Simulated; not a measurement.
## Relaxation: MgCu2O3

Run with:

```bash
dft run input.yaml --threads 2 --pin off --max-ram 4096MiB --backend cpu --events-out ev --progress --plain --runs-dir out
```

input.yaml:

```yaml
crystal:
  lattice:
    - [3.95615954, 0.0, 0.0]
    - [0.0, 9.24752294, 0.0]
    - [0.0, 0.0, 3.15503724]
  atoms:
    - { symbol: Mg, position: [0.25, 0.25, 0.369] }
    - { symbol: Mg, position: [0.75, 0.75, 0.631] }
    - { symbol: Cu, position: [0.75, 0.086, 0.82] }
    - { symbol: Cu, position: [0.75, 0.414, 0.82] }
    - { symbol: Cu, position: [0.25, 0.914, 0.18] }
    - { symbol: Cu, position: [0.25, 0.586, 0.18] }
    - { symbol: O, position: [0.75, 0.25, 0.453] }
    - { symbol: O, position: [0.25, 0.75, 0.547] }
    - { symbol: O, position: [0.25, 0.094, 0.869] }
    - { symbol: O, position: [0.25, 0.406, 0.869] }
    - { symbol: O, position: [0.75, 0.906, 0.131] }
    - { symbol: O, position: [0.75, 0.594, 0.131] }
kpoints:
  mp_grid: { grid: [5, 2, 6], shift: [0, 0, 0] }
magnetization:
  spin_polarized: true
scf:
  occupations: { method: fermi_dirac }
  lower_state_search: "off"
hamiltonian:
  pseudopotentials: { kind: paw }
  xc: pbe
  hubbard: { projectors: atomic, sites: [{ species: Cu, l: d, u_eff: 2.55 }] }
basis:
  ecutwfc: 420
  fft_grid_basis: typed
relax:
  max_steps: 60
output:
  forces: true
  stress: true
  eigenvalues: true
  bader: true
  populations: true
  elf: true
  write_potential: true
  volumetric_format: npy
  dos:
    e_range: [-12, 8]
    de: 0.05
    projected: { site_lists: { Cu: [Cu], Mg: [Mg], O: [O] } }
checkpoint:
  read: saved_state
```

Origin of the cell: a database entry, scaled a little.

The smearing width isn't typed, so it takes its default of 0.1 eV.

The saved state is a converged single point of the same cell.

Excerpt of the output:

```
Warning: output.stress: scf.convergence.dr2_threshold = 1e-7 eV (the SCF's general default) is looser than the 1.2e-9 eV advised for a printed stress (1e-10 eV for each atom of the cell: 12). […]
Pseudopotentials: kind: paw
Pseudopotential: Mg, paw, valence charge 10, recommended cutoff 420 eV (normal), Mg.paw
Pseudopotential: Cu, paw, valence charge 19, recommended cutoff 420 eV (normal), Cu.paw
Pseudopotential: O, paw, valence charge 6, recommended cutoff 420 eV (normal), O.paw
Functional definition: PBE
  exchange = pbe_x(kappa = kappa, mu = beta*pi^2/3)
  correlation = pbe_c(beta = beta)
Crystal: 12 atoms, lattice volume = 115.426 Å³
Basis set: ecut = 420 eV, 2261 PW (Γ), exchange–correlation on 54×128×48 points (8 copies of the dense FFT grid, shifted against one another)
Bands: 80, of which v1, the nominal top of the filled ones, is band 66 counted from 1 (65 counted from 0)
[… 10 lines left out …]
Initial density: read from a saved state, or passed on in memory by an earlier SCF of this step, an earlier step, the calling program or the single point that the run made first
Functional: x = pbe(κ = 0.804, μ = 0.219515), c = pbe(β = 0.066725)
SCF iter   1: F=—  HF=-33750.384184 eV  Δρ=7.05e-3  dr2=1.48e-2  dr2_m=0.00e0  M=0.000 μB ∫|m|=0.000 μB
SCF iter   2: F=—  HF=-33750.490923 eV  Δρ=5.05e-3  dr2=7.39e-3  dr2_m=0.00e0  M=0.000 μB ∫|m|=0.000 μB
SCF iter   3: F=—  HF=-33750.600262 eV  Δρ=1.16e-3  dr2=3.04e-3  dr2_m=0.00e0  M=0.000 μB ∫|m|=0.000 μB
SCF iter   4: F=—  HF=-33750.600822 eV  Δρ=1.34e-4  dr2=4.95e-5  dr2_m=0.00e0  M=0.000 μB ∫|m|=0.000 μB
SCF iter   5: F=—  HF=-33750.600833 eV  Δρ=8.17e-5  dr2=1.98e-5  dr2_m=0.00e0  M=0.000 μB ∫|m|=0.000 μB
SCF iter   6: F=—  HF=-33750.600844 eV  Δρ=2.69e-5  dr2=2.56e-6  dr2_m=0.00e0  M=0.000 μB ∫|m|=0.000 μB
SCF iter   7: F=—  HF=-33750.600844 eV  Δρ=1.25e-5  dr2=5.35e-7  dr2_m=0.00e0  M=0.000 μB ∫|m|=0.000 μB
SCF iter   8: F=-33750.600844 eV  HF=-33750.600844 eV  Δρ=4.67e-6  dr2=8.04e-8  dr2_m=0.00e0  M=0.000 μB ∫|m|=0.000 μB
relax step   1: F+E_penalty+E_count = -33750.600844 eV  Δ(F+E_penalty+E_count) = +0.000e0 eV  max|allowed force component| = 2.421e-1 eV/Å  Δτ_max = 0.0000 Å  (8 SCF iters, accepted)
relax step   2: F+E_penalty+E_count = -33750.610963 eV  Δ(F+E_penalty+E_count) = -1.012e-2 eV  max|allowed force component| = 1.956e-1 eV/Å  Δτ_max = 0.0095 Å  (6 SCF iters, dr2 threshold 3.66e-6 eV, accepted)
relax step   3: F+E_penalty+E_count = -33750.620724 eV  Δ(F+E_penalty+E_count) = -9.761e-3 eV  max|allowed force component| = 2.431e-2 eV/Å  Δτ_max = 0.0337 Å  (7 SCF iters, dr2 threshold 2.39e-6 eV, accepted)
relax step   4: F+E_penalty+E_count = -33750.620913 eV  Δ(F+E_penalty+E_count) = -1.890e-4 eV  max|allowed force component| = 1.274e-2 eV/Å  Δτ_max = 0.0031 Å  (6 SCF iters, accepted)
relax step   5: F+E_penalty+E_count = -33750.620973 eV  Δ(F+E_penalty+E_count) = -6.029e-5 eV  max|allowed force component| = 5.790e-4 eV/Å  Δτ_max = 0.0022 Å  (7 SCF iters, accepted)
SCF 5 converged in 7 iterations: F = -33750.620973 eV  dr2 = 1.20e-8
SCF converged after 7 iterations
Magnetization: 0.0000 μB (66.0000 up, 66.0000 down)
Absolute magnetization: 0.0000 μB (∫|ρ↑−ρ↓|)
Spin contamination: 0.0000 ħ² per cell (⟨S²⟩ above its minimum at these occupations)
Per-site moments (μB) at R_I (Å): [(0.0, 0.825937), (0.0, 0.825937), (0.0, 0.788736), (0.0, 0.788736), (0.0, 0.788736), (0.0, 0.788736), (0.0, 0.788736), (0.0, 0.788736), (0.0, 0.802980), (0. […]
Free energy (F): -33750.620973 eV
Harris-Foulkes:  -33750.620973 eV  (|F-HF|=8.77e-9)
Internal energy: -33750.462946 eV  (E = F + TS)
E sigma→0 (E₀):  -33750.541960 eV
Entropy (-TS):   -0.158028 eV (-13.169 meV/atom)
Fermi energy:    11.623685 eV
--- Per-component energies (eV) ---
  E_band       = -2288.659553
  E_kinetic    = 2404.568880
  E_local      = -22922.460358  (includes V_loc(G=0)·N_el)
  E_nonlocal   = 2057.954460
  E_hartree    = 9703.371729
  E_xc         = -858.941093
  E_vxc        = -1102.316971  (∫ρ·V_xc dr)
  E_hubbard    = 1.755963  (on-site DFT+U / exact-exchange correction)
  E_vhub       = -45.419451  (the Hubbard potential's part of the band-sum identity)
  E_paw        = -8191.467218  (= ΣΔE_a)
  E_vpaw       = -2087.755779  (= ΣTr[D̂ρ^β])
  E_aug_tail   = 0.016002  (compensation charges beyond the density's cutoff)
  E_ewald      = -15945.261311
  E_smearing   = -0.158028  (= −TS)
  Σ components = -33750.620973   (vs F -33750.620973, Δ=0.00e0)
--- Forces (eV/Å), atoms counted from 1 ---
  atom   1  Mg     0.000000     0.000000    -0.000108
  atom   2  Mg     0.000000     0.000000     0.000108
  atom   3  Cu     0.000000    -0.000056    -0.000146
  atom   4  Cu     0.000000     0.000056    -0.000146
  atom   5  Cu     0.000000     0.000056     0.000146
  atom   6  Cu     0.000000    -0.000056     0.000146
  atom   7  O      0.000000     0.000000    -0.000579
  atom   8  O      0.000000     0.000000     0.000579
  atom   9  O      0.000000     0.000201    -0.000363
  atom  10  O      0.000000    -0.000201    -0.000363
  atom  11  O      0.000000    -0.000201     0.000363
  atom  12  O      0.000000     0.000201     0.000363
  max |Σ_I F_I| component: 0.00e0 eV/Å
--- Stress (GPa, compression-positive) ---
       15.185010       0.000000       0.000000
        0.000000       8.859077       0.000000
        0.000000       0.000000       8.131638
  P = ⅓ Tr σ = 10.7252 GPa (107.252 kbar)
Occupation matrices written to <dir>
--- Relaxed structure (5 steps of the walk, 5 accepted, 0 SCFs on fresh bases) ---
  F+E_penalty+E_count = -33750.620973 eV   max|allowed force component| = 5.790e-4 eV/Å
  atoms:
    - { symbol: Mg, position: [0.25, 0.25, 0.353735] }
    - { symbol: Mg, position: [0.75, 0.750000, 0.646265] }
    - { symbol: Cu, position: [0.75, 0.084752, 0.816365] }
    - { symbol: Cu, position: [0.75, 0.415248, 0.816365] }
    - { symbol: Cu, position: [0.25, 0.915248, 0.183635] }
    - { symbol: Cu, position: [0.25, 0.584752, 0.183635] }
    - { symbol: O, position: [0.75, 0.25, 0.452090] }
    - { symbol: O, position: [0.25, 0.750000, 0.547910] }
    - { symbol: O, position: [0.25, 0.095531, 0.865120] }
    - { symbol: O, position: [0.25, 0.404469, 0.865120] }
    - { symbol: O, position: [0.75, 0.904469, 0.134880] }
    - { symbol: O, position: [0.75, 0.595531, 0.134880] }
--- Löwdin populations: 12 sites ---
  site symbol       q [e]    m [muB]
     0     Mg      8.4322     0.0000
     1     Mg      8.4322     0.0000
     2     Cu     18.0356     0.0000
     3     Cu     18.0356     0.0000
     4     Cu     18.0356     0.0000
     5     Cu     18.0356     0.0000
     6      O      7.0716     0.0000
     7      O      7.0716     0.0000
     8      O      7.0442     0.0000
     9      O      7.0442     0.0000
    10      O      7.0442     0.0000
    11      O      7.0442     0.0000
  spilling = 0.005099 (of n_electrons = 132.000000)
--- Bader charges: 12 sites ---
  site symbol  charge [e]  shift [e]    m [muB]
     0     Mg      1.7294     0.0050     0.0000
     1     Mg      1.7294     0.0050     0.0000
     2     Cu      0.9730     0.0060     0.0000
     3     Cu      0.9730     0.0060     0.0000
     4     Cu      0.9729     0.0060     0.0000
     5     Cu      0.9730     0.0060     0.0000
     6      O     -1.2438     0.0062     0.0000
     7      O     -1.2438     0.0062     0.0000
     8      O     -1.2158     0.0055     0.0000
     9      O     -1.2158     0.0055     0.0000
    10      O     -1.2158     0.0055     0.0000
    11      O     -1.2158     0.0055     0.0000
  estimated error of the sums over rays = 3.6e-4 e
```

The starting structure.

Space group Pmmn (No. 59); the run's cell has a = 3.956 Å, b = 9.248 Å, c = 3.155 Å, α = 90.00°, β = 90.00°, γ = 90.00°. Shortest distances: Cu–O 1.91 Å, Mg–O 2.00 Å, O–O 2.76 Å, Cu–Cu 2.78 Å, Cu–Mg 2.87 Å, Mg–Mg 3.16 Å.

After:

Space group Pmmn (No. 59); the run's cell has a = 3.956 Å, b = 9.248 Å, c = 3.155 Å, α = 90.00°, β = 90.00°, γ = 90.00°. Shortest distances: Cu–O 1.91 Å, Mg–O 2.00 Å, O–O 2.77 Å, Cu–Cu 2.78 Å, Cu–Mg 2.89 Å, Mg–Mg 3.16 Å.

* Free energy lowered by: 1.7 meV/atom
* Final pressure: 10.73 GPa
* Relaxation steps listed: 5

Caveats: no moments, though an odd count or open d shells may carry them; spin is on but no moment was typed; the SCF threshold is looser than advised for a stress; the k mesh is coarse if the cell is a metal; the relaxation held the start's symmetry, so the end may be a saddle point.

Time: 53 s of wall time on 2 CPU thread(s) of a shared host, from a saved density.
